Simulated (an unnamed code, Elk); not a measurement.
**Code against code: ZrO₂ (Fm-3m)**

```
CELL_PARAMETERS angstrom
0.00000 2.53500 2.53500
2.53500 0.00000 2.53500
2.53500 2.53500 0.00000
ATOMIC_POSITIONS crystal
Zr 0.00000 0.00000 0.00000
O 0.25000 0.25000 0.25000
O 0.75000 0.75000 0.75000
```

Cell and positions are as listed in the database, not relaxed. Both programs use PBEsol, scalar-relativistic bands, a 6×6×6 mesh for the density and a 12×12×12 mesh for the levels. Elk 11.2.3 with local patches: APW+lo, RKmax 7.5, extra and conduction local orbitals on the fine mesh. The unnamed code: LAPW with a basis error target of 1 meV/atom.

Problem. Elk gives a gap of 3.311 eV and a least direct gap of 3.743 eV on the mesh. What does the unnamed code give?

Solution. 3.318 and 3.749 eV: differences of 7 and 6 meV.

Problem. How do the interband spectra along x compare, as means of ε₂ over windows of 3 eV (independent particles; Gaussian lines of σ = 0.15 eV in the unnamed code, Lorentzian lines of half width 0.19 eV in Elk)?

Solution. 

```
window (eV)   Elk  unnamed  unnamed/Elk
     3 to 6  2.87    2.85        0.99
     6 to 9  8.41    9.09        1.08
    9 to 12  3.98    3.89        0.98
   12 to 15  0.88    0.72        0.82
   15 to 18  0.89    0.83        0.93
```

Lorentzian tails move some weight between windows, most of all next to a gap or a strong peak.

Problem. How do the band masses at Γ compare (mₑ, negative for holes; Cartesian directions; Elk from fits to levels on short lines; the unnamed code from band slopes)?

Solution. 

```
      side  direction  branch from the edge    Elk  unnamed
conduction        100                     1      2       2
conduction        100                     2  0.464   0.463
conduction        110                     1   1.09    1.09
conduction        110                     2  0.574   0.574
conduction        111                     1  0.753   0.752
conduction        111                     2  0.753   0.752
```

Caveats: no spin-orbit coupling on heavy atoms; semilocal gaps are low, and what follows the gap (onsets, screening, light masses) shifts with it; the listed cell is idealised, measured hot or off later refinements; this form is stable only when hot or under pressure; cold crystals distort or take another structure.

Timing: PBEsol band structure in the unnamed code, 21 s on one thread. The times give a sense of scale. The hosts were shared, so the times are rough. The unnamed code was a development build.
